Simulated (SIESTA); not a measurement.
Runs of SIESTA 5.4.2 on MgTe. It takes space group P6_3mc (No. 186, hexagonal). Conventional cell: a = 4.520 Å, b = 4.520 Å, c = 7.330 Å, α = 90.00°, β = 90.00°, γ = 120.00°. Te (site symmetry 3m) has 4 Mg at 2.74 to 2.82 Å as nearest neighbours. Mg (site symmetry 3m) is surrounded by 4 Te at 2.74 to 2.82 Å. 

```tsv
level	potentials or basis	gap on the mesh (eV)	pressure (GPa)	largest force (eV/Å)
PW91	PseudoDojo 0.4 standard (PBE files), DZP (energy shift 0.003 Ry; two zetas on semicore shells)	2.53	2.9	0.28
LDA	PseudoDojo 0.4 standard (LDA files), DZP (energy shift 0.003 Ry; two zetas on semicore shells)	2.35	(a)	0.26
revPBE	PseudoDojo 0.4 standard (PBE files), DZP (energy shift 0.003 Ry; two zetas on semicore shells)	2.66	3.9	0.28
AM05	PseudoDojo 0.4 standard (PBEsol files), DZP (energy shift 0.003 Ry; two zetas on semicore shells)	(c)	2.1	0.27
PBEsol	PseudoDojo 0.4 standard (PBEsol files), DZP (energy shift 0.003 Ry; two zetas on semicore shells)	2.45	(b)	0.27
BLYP	PseudoDojo 0.4 standard (PBE files), DZP (energy shift 0.003 Ry; two zetas on semicore shells)	2.64	4.1	0.28
WC	PseudoDojo 0.4 standard (PBEsol files), DZP (energy shift 0.003 Ry; two zetas on semicore shells)	2.45	1.8	0.27
RPBE	PseudoDojo 0.4 standard (PBE files), DZP (energy shift 0.003 Ry; two zetas on semicore shells)	2.68	4.1	0.28
```

Alike in all rows: task single point; no spin polarisation; cell as given; k mesh 7 × 7 × 4; smearing fermi-dirac 0.05 eV; grid cutoff 800 Ry; energy shift 0.003 Ry.

Problem. Fill in the values left out.

Solution. (a) 0.4; (b) 1.7; (c) 2.52.

Caveats: spin-orbit coupling is left out, which moves the levels of the heavy elements; an odd mesh through Γ misses points on the zone boundary, where band edges often lie; the basis of atomic orbitals isn't converged, which shifts pressures, moduli and gaps; the potentials were made for another functional, which shifts forces and pressure (some runs).

A k mesh can miss the band edges, and the runs leave out spin-orbit coupling on Te.

Runs at the PBE level aren't shown here.

Time and hardware: 8 timed runs behind this (inputs of 4 atoms) took 47 to 60 s of wall time each (median 56 s), on one thread of AMD EPYC 7R43 (Zen 3). For example: LDA single point, 47 s; BLYP single point, 55 s; AM05 single point, 55 s; RPBE single point, 56 s; PBEsol single point, 57 s; PW91 single point, 60 s. The times give a sense of scale, and aren't a controlled comparison. The hosts were shared with other jobs, which can slow a run.
